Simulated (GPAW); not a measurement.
Runs of GPAW 26.7.0 on Mo2N. Symmetry: R-3m, No. 166, trigonal system. The conventional cell has a = 2.882 Å, b = 2.882 Å, c = 15.006 Å, α = 90.00°, β = 90.00°, γ = 120.00°. Mo (site symmetry 3m) is surrounded by 3 N at 2.15 Å. Around N (site symmetry -3m) lie 6 Mo at 2.15 Å. The cell comes from a database or a generator and needn't be the stable form of this composition.

```tsv
task	level	potentials or basis	spin	k mesh	cutoff (eV)	maxiter	convergence	band path	band points	spin axis theta (degrees)	mesh quality	gap on the mesh (eV)	pressure (GPa)	largest force (eV/Å)
single point	PBEsol	PAW data sets generated in the run's folder for this functional, pw	off	11 × 11 × 11	800	150	-	-	-	-	not flagged	none	-8.0	0.29
single point	LDA	the program's PAW data sets (release 1.2.1) made for this functional, pw	off	9 × 9 × 9	600	120	default	-	-	-	not flagged	none	-18.3	0.46
band structure	PBEsol	PAW data sets generated in the run's folder for this functional, pw	off	7 × 7 × 7	800	150	-	GLB1,BZGX,QFP1Z,LP	100	-	coarse	-	-7.9	0.22
band structure	PBEsol	PAW data sets generated in the run's folder for this functional, pw	SOC, no magnetisation	8 × 8 × 8	800	150	-	GLB1,BZGX,QFP1Z,LP	100	90	not flagged	-	-8.0	0.27
band structure	LDA	the program's PAW data sets (release 1.2.1) made for this functional, pw	off	7 × 7 × 7	800	150	-	GLB1,BZGX,QFP1Z,LP	100	-	coarse	-	(a)	(b)
```

Alike in all rows: cell as given; smearing fermi-dirac 0.05 eV.

Fill in the values left out.

(a) -14.3; (b) 0.38.

Caveats: some runs use coarse meshes; the cutoff is short for stress and forces, so pressures can be off by a GPa or more (some runs); so large a pressure means that the cell lies far from this level's equilibrium, or that cutoff or potentials fall short (some runs); spin-orbit coupling was added after a scalar SCF, so levels and gaps hold it while energy, forces, pressure and moments don't (some runs); this program's spin-orbit splittings come out too wide for heavy elements (some runs).

A k mesh can miss the band edges, and the runs leave out spin-orbit coupling on Mo.

A gap of «none» marks a metal or a gap under the smearing width.

Not every run made on this cell is shown here.

Wall-clock times with 3 atoms in the input: LDA single point, 2.5 min; LDA band structure, 4.3 min; PBEsol band structure (2 runs), 5.3 to 6.5 min each; PBEsol single point, 7.2 min. They ran on one thread of Arm Neoverse V1 or Arm Neoverse V2. This isn't a like-for-like benchmark. The hosts were shared, so the times are rough.
